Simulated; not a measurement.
## HfOs: a vibration from a frozen displacement

Computed with DFT r2SCAN, scalar-relativistic, plane waves, PAW. The runs took a 500 eV cutoff, a Γ-centred 14×14×14 mesh and Gaussian smearing (0.15 eV). Spin–orbit coupling is left out, which matters for the heavy elements here. No spin polarisation. Energies are free energies at this smearing, counted from the undisturbed cell; pressure is positive in compression.

The undisturbed cell (as given, not relaxed at this level; it stands at 1.2 GPa, and it needn't be the usual structure):

```
Hf Os
1.0
     3.23900    0.00000    0.00000
     0.00000    3.23900    0.00000
     0.00000    0.00000    3.23900
Hf Os
1 1
Direct
  0.00000 0.00000 0.00000
  0.50000 0.50000 0.50000
```

Every Hf atom is moved by x along the Cartesian unit vector (0.707, -0.707, 0.000); the cell and all other atoms stay fixed. The cell's volume is 33.98 Å³; the moved atoms weigh 178.490 u together and the others 190.230 u.

| x (Å) | ΔE (meV/cell) | total force on the moved atoms along the move (eV/Å) | pressure (GPa) |
| --- | --- | --- | --- |
| -0.1000 | 42.16 | 0.8477 | 1.9241 |
| -0.0500 | 10.50 | 0.4204 | 1.3464 |
| 0.0000 | 0.00 | 0.0000 | 1.1542 |
| 0.0750 | 23.66 | -0.6329 | 1.5870 |

Task: What frequency belongs to this motion?

Result: The force constant is k = −dF/dx = 8.421 eV/Å², from the parabola through x = -0.0500, 0 and 0.0750. In every cell the moved atoms swing against the rest, so the mass is μ = m₁m₂/(m₁ + m₂) = 92.087 u, and ν̃ = 521.5 cm⁻¹ × √(|k|/μ) = 158 cm⁻¹, at this cell's pressure of 1.2 GPa. To first order in x, and within 1 %, the force on every atom lies along the move and, within each of the two groups, in proportion to the atom's mass, so this is itself a mode at the zone centre of this cell.

Task: How far does the harmonic law reach?

Result: At x = -0.100 Å, kx²/2 = 42.10 meV against the computed 42.16 meV (+0.1 %): the well is still close to harmonic there.

In a metal these slopes depend on the k mesh and the smearing.

Timing: 4 of the runs behind this (r2SCAN single point; inputs of 2 atoms) took 15 to 98 s of wall time each, on one thread of Arm Neoverse V1 or Arm Neoverse V2. Launch command: `dft run input.yaml --threads 1 --pin off --max-ram 2560MiB --backend cpu --events-out ev --progress --plain --runs-dir out`. The hosts were shared with other jobs. The program was a development build.
